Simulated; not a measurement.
CaNi3:

```xyz
12
Lattice="2.4886 1.4368 7.9971 -2.4886 1.4368 7.9971 0.0000 -2.8736 7.9971" Properties=species:S:1:pos:R:3 pbc="T T T"
Ni    0.0000    0.0000   11.9956
Ni    0.0000    0.0000    7.9779
Ni    0.0000    0.0000   16.0133
Ni    1.2382   -0.7149    9.9408
Ni    0.0000    1.4297    9.9408
Ni   -1.2382   -0.7149    9.9408
Ni   -1.2382    0.7149   14.0504
Ni    0.0000   -1.4297   14.0504
Ni    1.2382    0.7149   14.0504
Ca    0.0000    0.0000    0.0000
Ca    0.0000    0.0000    3.3661
Ca    0.0000    0.0000   20.6251
```

The cell is a database's computed one.

| Property | Result |
| --- | --- |
| Program | unnamed code |
| Task | relaxation of cell and atoms |
| Functional | LDA |
| Potentials or basis | built-in PAW |
| Cutoff | 420 eV (not typed: the program's choice for these potentials) |
| k mesh | 6 × 6 × 6 |
| Occupations | fermi-dirac, width 0.05 eV |
| Spin | collinear spin, ferromagnetic start |
| Starting moments | [1.0, 1.0, 1.0, 1.0, 1.0, 1.0, 1.0, 1.0, 1.0, 0.0, 0.0, 0.0] μB |

At the start: volume 14.30 Å³/atom.

Where does the relaxation end?

It ends after 5 steps and the volume is 13.30 Å³/atom (-6.9 %); space group R-3m (No. 166, to 0.05 Å); moment 1.45 μB per cell.

Step by step:
```
step  energy change (eV)  largest force (eV/Å)  volume (Å³)
   1              0.0000                0.1284       171.56
   2             -0.3199                0.1150       162.17
   3             -0.3417                0.1155       159.24
   4             -0.3442                0.0077       159.64
   5             -0.3403                0.0078       159.64
```

Final structure:
```yaml
crystal:
  lattice:
    - [2.42166, 1.39815, 7.85844]
    - [-2.42166, 1.39815, 7.85844]
    - [0.00000, -2.79630, 7.85844]
  atoms:
    - { symbol: Ni, position: [0.50000, 0.50000, 0.50000] }
    - { symbol: Ni, position: [0.33250, 0.33250, 0.33250] }
    - { symbol: Ni, position: [0.66750, 0.66750, 0.66750] }
    - { symbol: Ni, position: [0.58036, 0.08241, 0.58036] }
    - { symbol: Ni, position: [0.58036, 0.58036, 0.08241] }
    - { symbol: Ni, position: [0.08241, 0.58036, 0.58036] }
    - { symbol: Ni, position: [0.41964, 0.91759, 0.41964] }
    - { symbol: Ni, position: [0.41964, 0.41964, 0.91759] }
    - { symbol: Ni, position: [0.91759, 0.41964, 0.41964] }
    - { symbol: Ca, position: [0.00000, 0.00000, 0.00000] }
    - { symbol: Ca, position: [0.14033, 0.14033, 0.14033] }
    - { symbol: Ca, position: [0.85967, 0.85967, 0.85967] }
```

Caveat: the plane-wave basis is chosen anew once the cell has moved, so the energies of steps on either side of that aren't comparable; the PAW data sets come from PBE, with cores solved anew for the run's functional, which leaves a small shift of forces and pressure.

The LDA cell relaxation behind this (12 atoms in its input) took 6.4 min of wall time on 4 threads of Intel Xeon at 2.5 GHz (Skylake/Cascade Lake), with a peak memory of 1.4 GiB. Launch command: `dft run input.yaml --threads 4 --pin off --max-ram 11264MiB --backend cpu --events-out ev --progress --plain --runs-dir out`. The host was shared, and the program was a development build.
